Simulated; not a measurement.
ZnSe, DFT, LDA, all-electron LAPW, scalar-relativistic, run on 1 thread of Intel(R) Xeon(R) Platinum 8488C (Sapphire Rapids) on a shared host.

The cell comes from COD entry 9008857, which wasn't checked; take it as a given geometry. The listed cell was then made from it by scaling, straining or moving an atom.

Command: `dft run input.yaml --threads 1 --pin off --max-ram 3072MiB --backend cpu --events-out ev --progress --plain --runs-dir out`

```yaml
crystal:
  lattice:
    - [-0.028338, 2.819631, 2.819631]
    - [2.819631, -0.028338, 2.819631]
    - [2.819631, 2.819631, -0.028338]
  atoms:
    - { symbol: Zn, position: [0.0, 0.0, 0.0] }
    - { symbol: Se, position: [0.75, 0.75, 0.75] }
kpoints:
  mp_grid: { grid: [8, 8, 8] }
  band_path:
    path:
      - [0.0, 0.0, 0.0]
      - [0.5, 0.5, 0.5]
      - [0.2525443832, 0.5, 0.7474556168]
      - [-0.2525443832, 0.2525443832, 0.5]
      - [0.0, 0.0, 0.5]
      - [0.0, 0.0, 0.0]
      - [-0.3762721916, 0.0, 0.3762721916]
      - [0.0, 0.3762721916, 0.6237278084]
      - [0.0, 0.5, 0.5]
    npoints: 5
scf:
  occupations: { method: fermi_dirac, width: 0.03 }
hamiltonian:
  xc: lda
  pseudopotentials: { kind: all_electron, lapw: { basis_error: 0.00025 } }
output:
  forces: true
  stress: true
  eigenvalues: true
```

Task: How large is the problem that the program sets up?

Result: 65 irreducible k-points, 725 plane waves at Γ, 27 bands.

Task: Estimate the wall time and the peak memory.

Result: 34 s of wall time for 7 SCF iterations, with a peak of 0.47 GiB. Times on shared machines scatter by tens of per cent.
